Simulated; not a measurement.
Crystal: EuNi2As2.

```
Eu As Ni
1.0
    -2.04372    2.04372    5.06339
     2.04372   -2.04372    5.06339
     2.04372    2.04372   -5.06339
Eu As Ni
1 2 2
Direct
  0.00000 0.00000 0.00000
  0.36460 0.36460 0.00000
  0.63540 0.63540 0.00000
  0.25000 0.75000 0.50000
  0.75000 0.25000 0.50000
```

The cell is a database's computed one.

```yaml
Program: an electronic-structure code
Task: relaxation of cell and atoms
Functional: RPBE
Potentials_or_basis: built-in PAW
Cutoff: "420 eV (not typed: the program's choice for these potentials)"
k_mesh: 9 × 9 × 9
Occupations: fermi-dirac, width 0.05 eV
Spin: collinear spin, ferromagnetic start
Starting_moments: "[7.0, 0.0, 0.0, 1.0, 1.0] μB"
```

At the start: volume 16.92 Å³/atom.

Problem. Where does the relaxation end?

Solution. It ends after 5 steps and the volume is 17.74 Å³/atom (+4.9 %); space group I4/mmm (No. 139, to 0.05 Å); moment 6.84 μB per cell.

Step by step:
```
step  energy change (eV)  largest force (eV/Å)  volume (Å³)
   1              0.0000                0.4284        84.59
   2             -0.0564                0.2225        87.96
   3             -0.0625                0.0615        88.72
   4             -0.0630                0.0047        88.71
   5             -0.0644                0.0046        88.71
```

Final structure:
```
CELL_PARAMETERS angstrom
-2.07522 2.07522 5.15003
2.07522 -2.07522 5.15003
2.07522 2.07522 -5.15003
ATOMIC_POSITIONS crystal
Eu 0.00000 0.00000 0.00000
As 0.36554 0.36554 0.00000
As 0.63446 0.63446 0.00000
Ni 0.25000 0.75000 0.50000
Ni 0.75000 0.25000 0.50000
```

Caveat: the plane-wave basis is chosen anew once the cell has moved, so the energies of steps on either side of that aren't comparable; without U or exact exchange the f levels are misplaced, which can close gaps and shift moments and volumes; the PAW data sets come from PBE, with cores solved anew for the run's functional, which leaves a small shift of forces and pressure.

The RPBE cell relaxation behind this (5 atoms in its input) needed 60 s of wall time on 2 threads of AMD EPYC 9R45 (Zen 5), with a peak memory of 0.9 GiB. Command: `dft run input.yaml --threads 2 --pin off --max-ram 5632MiB --backend cpu --events-out ev --progress --plain --runs-dir out`. The host was shared with other jobs. The program was a development build.
